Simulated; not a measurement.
TiS:

```
CELL_PARAMETERS angstrom
3.26717 0.00000 0.00000
-1.63359 2.82945 0.00000
0.00000 0.00000 3.21706
ATOMIC_POSITIONS crystal
Ti 0.66667 0.33333 0.00000
S 0.00000 0.00000 0.50000
```

The cell comes from a database or a generator and needn't be the stable form of this composition.

- Program: an electronic-structure code
- Task: relaxation of cell and atoms
- Functional: HSE03
- Potentials or basis: built-in PAW
- Cutoff: 420 eV (not typed: the program's choice for these potentials)
- k mesh: 5 × 5 × 4
- Occupations: fermi-dirac, width 0.05 eV
- Spin: no spin polarisation

At the start: volume 14.87 Å³/atom.

Task: Where does the relaxation end?

Result: It ends after 5 steps and the volume is 14.54 Å³/atom (-2.2 %); space group P-6m2 (No. 187, to 0.05 Å).

Step by step:
```
step  energy change (eV)  largest force (eV/Å)  volume (Å³)
   1              0.0000                0.0000        29.74
   2             -0.0069                0.0000        29.11
   3             -0.0070                0.0000        29.08
   4             -0.0072                0.0000        29.09
   5             -0.0070                0.0000        29.09
```

Final structure:
```yaml
crystal:
  lattice:
    - [3.24343, 0.00000, 0.00000]
    - [-1.62172, 2.80890, 0.00000]
    - [0.00000, 0.00000, 3.19259]
  atoms:
    - { symbol: Ti, position: [0.66667, 0.33333, 0.00000] }
    - { symbol: S, position: [0.00000, 0.00000, 0.50000] }
```

Caveat: the k mesh is coarse (spacing up to 0.49 Å⁻¹), so the values aren't converged, least of all with exact exchange; the plane-wave basis is chosen anew once the cell has moved, so the energies of steps on either side of that aren't comparable; the PAW data sets come from PBE, with cores solved anew for the run's functional, which leaves a small shift of forces and pressure.

Cost: the HSE03 cell relaxation behind this (2 atoms in its input) took 38 s of wall time on one NVIDIA H100 GPU, with 2 threads of AMD EPYC 7R13 (Zen 3). The host was shared, so the time is rough. The program was a development build.
